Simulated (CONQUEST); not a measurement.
Cd: equation of state with PBE

Cd:

```
Cd
1.0
     3.56864    0.00000    0.00000
     0.00000    3.56864    0.00000
     0.00000    0.00000    3.56864
Cd
2
Direct
  0.00000 0.00000 0.00000
  0.50000 0.50000 0.50000
```

This isn't the form of Cd at room conditions, which is hcp.

| Property | Result |
| --- | --- |
| Program | CONQUEST 1.3 |
| Task | equation of state |
| Functional | PBE |
| Potentials or basis | PseudoDojo NC PBE, DZP, grid of 36 × 36 × 36 points |
| k mesh | 8 × 8 × 8 |
| Occupations | fermi-dirac, width 0.05 eV |
| Spin | no spin polarisation |

| Item | Value |
| --- | --- |
| Equilibrium volume | 24.01 Å³/atom (rough: see the caveat) |
| Bulk modulus | 25 GPa (rough) |

Energy against volume, from the lowest point:
```
volume (Å³/atom)  energy (meV/atom)
          21.360              34.22
          21.815              21.55
          22.269              12.82
          22.724               6.46
          23.178               2.72
          23.633               0.00
          24.087               0.08
```

All runs of the series together: 3.6 min on 1 thread of Intel(R) Xeon(R) Platinum 8488C (Sapphire Rapids) (shared host).

Caveat: the fit is doubtful: noisy points or a state that changes with volume; the minimum lies near or beyond the end of the volumes run; the DZP basis gives volumes some 2 % larger than converged bases do, and moduli off by several per cent; the basis of atomic orbitals isn't converged, which shifts pressures, moduli and gaps.
